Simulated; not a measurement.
# KCu4Se3: magnetic order and moments, part 2 of 2

This session on KCu4Se3 sets out to make a base run at the listed cell, then find which magnetic order is lowest.

DFT PBE, scalar-relativistic, plane waves, PAW for the base; runs at other levels say so in their headings and inputs. Earlier steps stand in the parts before. Steps at another level of theory say so in their titles or inputs.

### 5 Start: antiferromagnetic in the cell, signs ++--

input.yaml reads:

```yaml
crystal:
  lattice:
    - [4.0188, 0.0, 0.0]
    - [0.0, 4.0188, 0.0]
    - [0.0, 0.0, 9.72]
  atoms:
    - { symbol: K, position: [0.5, 0.5, 0.5] }
    - { symbol: Cu, position: [0.0, 0.5, 0.16146], spin: 1.0 }
    - { symbol: Cu, position: [0.5, 0.0, 0.16146], spin: 1.0 }
    - { symbol: Cu, position: [0.0, 0.5, 0.83854], spin: -1.0 }
    - { symbol: Cu, position: [0.5, 0.0, 0.83854], spin: -1.0 }
    - { symbol: Se, position: [0.5, 0.5, 0.0] }
    - { symbol: Se, position: [0.0, 0.0, 0.30109] }
    - { symbol: Se, position: [0.0, 0.0, 0.69891] }
basis:
  ecutwfc: 420
kpoints:
  mp_grid: { grid: [10, 10, 4] }
hamiltonian:
  xc: pbe
scf:
  occupations: { method: gaussian, width: 0.1 }
  lower_state_search: "off"
output:
  forces: true
  stress: true
  eigenvalues: true
  populations: true
magnetization:
  spin_polarized: true
```

The run is started by

```sh
> dft run input.yaml --threads 2 --pin off --max-ram 5120MiB --backend cpu --events-out ev --progress --plain --runs-dir out
```

What it wrote, shortened:

```text
Warning: RAYON_NUM_THREADS=2 ignored (pool sized by the plan → 2); use --threads N
[...]
Pseudopotentials: kind: paw
Pseudopotential: K, paw, valence charge 9, recommended cutoff 420 eV (normal), K.paw
Pseudopotential: Cu, paw, valence charge 19, recommended cutoff 420 eV (normal), Cu.paw
Pseudopotential: Se, paw, valence charge 16, recommended cutoff 420 eV (normal), Se.paw
Functional definition: PBE
[...]
Crystal: 8 atoms, lattice volume = 156.985 Å³
Basis set: ecut = 420 eV, 3057 PW (Γ), exchange–correlation on 54×54×144 points (8 copies of the dense FFT grid, shifted against one another)
Bands: 83, of which v1, the nominal top of the filled ones, is band 67 counted from 1 (66 counted from 0)
Symmetry: 8 space group operations
Space group: P4mm (ITA 99), of the structure as read, at distance tolerance 5.4e-5 Å
Magnetic group: BNS 123.341 (UNI 1001), of the structure as read, at distance tolerance 5.4e-5 Å
k-points: 63 of 400 (time reversal used)
[...]
Starting moments: Σ|m| = 4 μB on 4 of 8 sites
[...]
WARN: the starting moments were not kept: the SCF closed with an absolute magnetisation of 5.3e-6 μB, where they sum to 4 μB in size (4 sites). That is at most 0.1 of that sum. Measured as dr2_m measures the in/out step, that magnetisation stands 4.3e-12 eV from none, at or under the [...]
Fermi energy:    9.977454 eV
[...]
--- Forces (eV/Å), atoms counted from 1 ---
  atom   1  K     -0.00000000     0.00000000    -0.00001335
  atom   2  Cu     0.00000000     0.00000000     0.00274578
  atom   3  Cu     0.00000000    -0.00000000     0.00274578
  atom   4  Cu    -0.00000000     0.00000000    -0.00274803
  atom   5  Cu     0.00000000     0.00000000    -0.00274803
  atom   6  Se    -0.00000000    -0.00000000    -0.00002418
  atom   7  Se     0.00000000    -0.00000000     0.09514722
  atom   8  Se    -0.00000000     0.00000000    -0.09512278
[...]
--- Stress (GPa, compression-positive) ---
        1.041442       0.000000       0.000000
        0.000000       1.041442       0.000000
        0.000000       0.000000       1.407444
  P = ⅓ Tr σ = 1.1634 GPa (11.634 kbar)
--- Band table (eV; the first three rows and the last of 126) ---
[...]
--- Löwdin populations: 8 sites ---
  site symbol       q [e]    m [muB]
     0      K      8.2785     0.0000
     1     Cu     18.4406     0.0000
     2     Cu     18.4406     0.0000
     3     Cu     18.4406    -0.0000
     4     Cu     18.4406    -0.0000
     5     Se     16.6813    -0.0000
     6     Se     16.7829     0.0000
     7     Se     16.7829    -0.0000
  spilling = 0.005353 (of n_electrons = 133.000000)
```

Run time: 4.1 min. Hardware: 2 threads of Arm Neoverse V1, shared host; peak memory 1.2 GiB.

This run gives -5556.0717 eV/atom at zero smearing, pressure 1.16 GPa, largest force 0.095 eV/Å and no gap on the mesh. The moments have vanished. The log warns that the starting moments were lost.

### 6 The magnetic starts in order of energy

All runs keep the base geometry. Signs run over the atoms with starting moments. Energies are extrapolated to zero smearing. The moments by site are integrated in spheres around the atoms, sized by the neighbour distance.

```csv
start,ends,energy above the lowest (meV/atom),site moments (μB),gap on the mesh (eV),pressure (GPa),CPU time
no spin,non-magnetic (imposed),0.00,none,metal,1.2,69 s
large parallel starting moments,non-magnetic,0.00,none over 0.05,metal,1.2,4.3 min
"antiferromagnetic in the cell, signs ++--",non-magnetic,0.00,none over 0.05,metal,1.2,8.2 min
```

### 7 Magnetic start with r2SCAN: no spin polarisation

input.yaml reads:

```yaml
crystal:
  lattice:
    - [4.0188, 0.0, 0.0]
    - [0.0, 4.0188, 0.0]
    - [0.0, 0.0, 9.72]
  atoms:
    - { symbol: K, position: [0.5, 0.5, 0.5] }
    - { symbol: Cu, position: [0.0, 0.5, 0.16146] }
    - { symbol: Cu, position: [0.5, 0.0, 0.16146] }
    - { symbol: Cu, position: [0.0, 0.5, 0.83854] }
    - { symbol: Cu, position: [0.5, 0.0, 0.83854] }
    - { symbol: Se, position: [0.5, 0.5, 0.0] }
    - { symbol: Se, position: [0.0, 0.0, 0.30109] }
    - { symbol: Se, position: [0.0, 0.0, 0.69891] }
basis:
  ecutwfc: 500
kpoints:
  mp_grid: { grid: [10, 10, 4] }
hamiltonian:
  xc: r2scan
scf:
  occupations: { method: gaussian, width: 0.1 }
  lower_state_search: "off"
output:
  forces: true
  stress: true
  eigenvalues: true
```

The run is started by

```sh
> dft run input.yaml --threads 2 --pin off --max-ram 5120MiB --backend cpu --events-out ev --progress --plain --runs-dir out
```

What it wrote, shortened:

```text
Warning: RAYON_NUM_THREADS=2 ignored (pool sized by the plan → 2); use --threads N
[...]
Pseudopotentials: kind: paw
Pseudopotential: K, paw, valence charge 9, recommended cutoff 500 eV (meta_gga), K.paw
Pseudopotential: Cu, paw, valence charge 19, recommended cutoff 500 eV (meta_gga), Cu.paw
Pseudopotential: Se, paw, valence charge 16, recommended cutoff 500 eV (meta_gga), Se.paw
Functional definition: r2SCAN
[...]
Crystal: 8 atoms, lattice volume = 156.985 Å³
Basis set: ecut = 500 eV, 4011 PW (Γ), exchange–correlation on 120×120×288 points (64 copies of the dense FFT grid, shifted against one another)
Bands: 80, of which v1, the nominal top of the filled ones, is band 67 counted from 1 (66 counted from 0)
Symmetry: 16 space group operations
Space group: P4/mmm (ITA 123), of the structure as read, at distance tolerance 5.4e-5 Å
k-points: 63 of 400
[...]
SCF converged after 8 iterations
Free energy (F): -44505.419921 eV
[...]
E sigma→0 (E₀):  -44505.411919 eV
Entropy (-TS):   -0.016005 eV (-2.001 meV/atom)
Fermi energy:    9.785611 eV
[...]
--- Forces (eV/Å), atoms counted from 1 ---
  atom   1  K     -0.00000000    -0.00000000    -0.00000000
  atom   2  Cu    -0.00000000     0.00000000     0.00967537
  atom   3  Cu    -0.00000000     0.00000000     0.00967537
  atom   4  Cu     0.00000000     0.00000000    -0.00967537
  atom   5  Cu     0.00000000     0.00000000    -0.00967537
  atom   6  Se     0.00000000    -0.00000000    -0.00000000
  atom   7  Se     0.00000000     0.00000000    -0.12274360
  atom   8  Se    -0.00000000     0.00000000     0.12274360
[...]
--- Stress (GPa, compression-positive) ---
       -1.052453       0.000000      -0.000000
        0.000000      -1.052453      -0.000000
       -0.000000      -0.000000      -0.406052
  P = ⅓ Tr σ = -0.8370 GPa (-8.370 kbar)
--- Band table (eV; the first three rows and the last of 63) ---
[...]
```

Run time: 51 s. Hardware: 2 threads of Arm Neoverse V1, shared host; peak memory 1.1 GiB.

Result: -5563.1765 eV/atom at zero smearing, pressure -0.84 GPa, largest force 0.123 eV/Å and no gap on the mesh.

### 8 Magnetic start with r2SCAN: large parallel starting moments

input.yaml reads:

```yaml
crystal:
  lattice:
    - [4.0188, 0.0, 0.0]
    - [0.0, 4.0188, 0.0]
    - [0.0, 0.0, 9.72]
  atoms:
    - { symbol: K, position: [0.5, 0.5, 0.5] }
    - { symbol: Cu, position: [0.0, 0.5, 0.16146], spin: 2.5 }
    - { symbol: Cu, position: [0.5, 0.0, 0.16146], spin: 2.5 }
    - { symbol: Cu, position: [0.0, 0.5, 0.83854], spin: 2.5 }
    - { symbol: Cu, position: [0.5, 0.0, 0.83854], spin: 2.5 }
    - { symbol: Se, position: [0.5, 0.5, 0.0] }
    - { symbol: Se, position: [0.0, 0.0, 0.30109] }
    - { symbol: Se, position: [0.0, 0.0, 0.69891] }
basis:
  ecutwfc: 500
kpoints:
  mp_grid: { grid: [10, 10, 4] }
hamiltonian:
  xc: r2scan
scf:
  occupations: { method: gaussian, width: 0.1 }
  lower_state_search: "off"
output:
  forces: true
  stress: true
  eigenvalues: true
  populations: true
magnetization:
  spin_polarized: true
```

The run is started by

```sh
> dft run input.yaml --threads 2 --pin off --max-ram 5120MiB --backend cpu --events-out ev --progress --plain --runs-dir out
```

What it wrote, shortened:

```text
Warning: RAYON_NUM_THREADS=2 ignored (pool sized by the plan → 2); use --threads N
[...]
Pseudopotentials: kind: paw
Pseudopotential: K, paw, valence charge 9, recommended cutoff 500 eV (meta_gga), K.paw
Pseudopotential: Cu, paw, valence charge 19, recommended cutoff 500 eV (meta_gga), Cu.paw
Pseudopotential: Se, paw, valence charge 16, recommended cutoff 500 eV (meta_gga), Se.paw
Functional definition: r2SCAN
[...]
Crystal: 8 atoms, lattice volume = 156.985 Å³
Basis set: ecut = 500 eV, 4011 PW (Γ), exchange–correlation on 120×120×288 points (64 copies of the dense FFT grid, shifted against one another)
Bands: 86, of which v1, the nominal top of the filled ones, is band 67 counted from 1 (66 counted from 0)
Symmetry: 16 space group operations
Space group: P4/mmm (ITA 123), of the structure as read, at distance tolerance 5.4e-5 Å
Magnetic group: BNS 123.339 (UNI 999), of the structure as read, at distance tolerance 5.4e-5 Å
k-points: 63 of 400
[...]
Starting moments: Σ|m| = 10 μB on 4 of 8 sites
[...]
WARN: the starting moments were not kept: the SCF closed with an absolute magnetisation of 1.0e-4 μB, where they sum to 10 μB in size (4 sites). That is at most 0.1 of that sum. Measured as dr2_m measures the in/out step, that magnetisation stands 3.4e-9 eV from none, at or under the [...]
Fermi energy:    9.785580 eV
[...]
--- Forces (eV/Å), atoms counted from 1 ---
  atom   1  K      0.00000000    -0.00000000    -0.00000000
  atom   2  Cu    -0.00000000     0.00000000     0.00967619
  atom   3  Cu    -0.00000000     0.00000000     0.00967619
  atom   4  Cu     0.00000000     0.00000000    -0.00967619
  atom   5  Cu     0.00000000     0.00000000    -0.00967619
  atom   6  Se    -0.00000000    -0.00000000    -0.00000000
  atom   7  Se     0.00000000     0.00000000    -0.12280693
  atom   8  Se    -0.00000000     0.00000000     0.12280693
[...]
--- Stress (GPa, compression-positive) ---
       -1.052338       0.000000      -0.000000
        0.000000      -1.052338      -0.000000
       -0.000000      -0.000000      -0.405872
  P = ⅓ Tr σ = -0.8368 GPa (-8.368 kbar)
--- Band table (eV; the first three rows and the last of 126) ---
[...]
--- Löwdin populations: 8 sites ---
  site symbol       q [e]    m [muB]
     0      K      8.2639    -0.0000
     1     Cu     18.4171    -0.0000
     2     Cu     18.4171    -0.0000
     3     Cu     18.4171    -0.0000
     4     Cu     18.4171    -0.0000
     5     Se     16.7417    -0.0000
     6     Se     16.8311    -0.0000
     7     Se     16.8311    -0.0000
  spilling = 0.004992 (of n_electrons = 133.000000)
```

Wall time 4.7 min (2 threads of Arm Neoverse V1, shared host); peak memory 1.7 GiB.

Read-out: -5563.1765 eV/atom at zero smearing, pressure -0.84 GPa, largest force 0.123 eV/Å and no gap on the mesh. The moments have vanished. The log warns that the starting moments were lost; that the state wasn't tested for a lower one.

### 9 Which state is lowest with r2SCAN

All runs keep the base geometry. Energies are extrapolated to zero smearing. The moments by site are integrated in spheres around the atoms, sized by the neighbour distance.

```csv
start,ends,energy above the lowest (meV/atom),site moments (μB),gap on the mesh (eV),pressure (GPa),CPU time
no spin,non-magnetic (imposed),0.00,none,metal,-0.8,1.7 min
large parallel starting moments,non-magnetic,0.00,none over 0.05,metal,-0.8,9.3 min
```

### 10 Outcome

This closing draws on all 2 parts.

```
                  quantity                                                          value
                  base run  pressure 1.2 GPa, largest force 0.10 eV/Å, no gap on the mesh
            magnetic state                      non-magnetic from all starts in the table
magnetic state with r2SCAN                      non-magnetic from all starts in the table
```

In words: No start in the table keeps a moment. No start in the table with r2SCAN keeps a moment. A spin-polarised run here lost its starting moments, which speaks against magnetism, though one start doesn't rule it out.
